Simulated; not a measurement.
## ThSb: frozen-core PAW against all-electron methods

```
Th Sb
1.0
     0.00000    3.15900    3.15900
     3.15900    0.00000    3.15900
     3.15900    3.15900    0.00000
Th Sb
1 1
Direct
  0.00000 0.00000 0.00000
  0.50000 0.50000 0.50000
```

Atoms are numbered in the order listed.

Conventional cell: a = 6.318 Å, b = 6.318 Å, c = 6.318 Å, α = 90.00°, β = 90.00°, γ = 90.00°. Around Th (atom 1) lie 6 Sb at 3.16 Å. Sb (atom 2) has 6 Th at 3.16 Å as nearest neighbours.

The cell is COD entry 9008745, as deposited and not checked against the literature; nothing was relaxed.

Spin–orbit coupling is left out, though it moves levels of the heavy atoms by tenths of an eV or more.

All numbers are computed: DFT, LDA, PAW with the program's default frozen-core files, scalar-relativistic; DFT, LDA, all-electron LAPW, scalar-relativistic.

For PAW: a Γ-centred 10×10×10 k mesh, Fermi–Dirac smearing of 0.05 eV, cutoff 420 eV, no spin polarisation; the PAW files were made with PBE, and the program remakes their frozen cores for this functional. LAPW targets a basis error of 0.5 meV/atom. The runs share mesh, smearing and spin set-up. Plane-wave (PAW) pressures include the program's estimate of the Pulay term.

Stress and pressure are positive in compression.

Levels count from the Fermi level.

PAW results:

| quantity | PAW |
| --- | --- |
| pressure (GPa) | -2.45 |
| highest filled level at W (eV) | -2.431 |
| lowest empty level at W (eV) | 0.486 |
| highest filled level at K (eV) | -0.436 |
| lowest empty level at K (eV) | 1.165 |
| highest filled level at L (eV) | -3.036 |
| lowest empty level at L (eV) | 0.688 |

Task: What does full-potential LAPW give for the same quantities?

Result: 
| quantity | LAPW |
| --- | --- |
| pressure (GPa) | -2.40 |
| highest filled level at W (eV) | -2.432 |
| lowest empty level at W (eV) | 0.487 |
| highest filled level at K (eV) | -0.437 |
| lowest empty level at K (eV) | 1.171 |
| highest filled level at L (eV) | -3.037 |
| lowest empty level at L (eV) | 0.692 |

Time and hardware: of two timed runs behind this (inputs of 2 atoms), the shorter needed 6.2 s of wall time and the longer 20 s, on one thread (processor not recorded). The program was a development build.
